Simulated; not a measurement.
What DFT gives for CsBrF$_{6}$

```xyz
8
Lattice="5.2718 0.0000 0.0000 -0.5969 5.2379 0.0000 -0.5969 -0.6688 5.1950" Properties=species:S:1:pos:R:3 pbc="T T T"
F    -0.4930    3.7660    3.6583
F     3.1832   -0.1334    4.2023
F     3.7976    3.6365    0.4042
F     4.5710    0.8031    1.5367
F     0.8949    4.7026    0.9928
F     0.2805    0.9326    4.7909
Cs    2.0390    2.2846    2.5975
Br    0.0000    0.0000    0.0000
```

Single point with PBE, spin-orbit coupling. Cutoff 420 eV, PAW datasets, 4×4×4 Γ-centred k mesh, fermi-dirac filling (width 0.0823 eV).

The state carries no moments; the state need not be the lowest.

Which atom feels the largest force, and which way?

The largest is on F1 (and as large on other atoms): 0.59 eV/Å, components (0.22, -0.26, -0.48). It makes 179° with the line to a nearest neighbour, Br8 at 1.87 Å, pointing away from it.

What does the stress say?

The pressure is 3.8 GPa (compression positive), so with the atoms held at these fractions the cell would first expand.

Is it stable against the elements?

-1.52 eV an atom against the elements' usual phases (free molecules for gases, crystals otherwise, with no correction for O₂ or N₂), so it is bound against them; other compounds may still compete. Relaxing would lower it.

Is there a gap, and of what kind?

The gap is 3.95 eV, direct at the points sampled.

Origin: a database entry at a rescaled volume.

The run behind this (8 atoms in its input) took 17 s (wall time) on 4 threads (processor not recorded). The program was a development build.
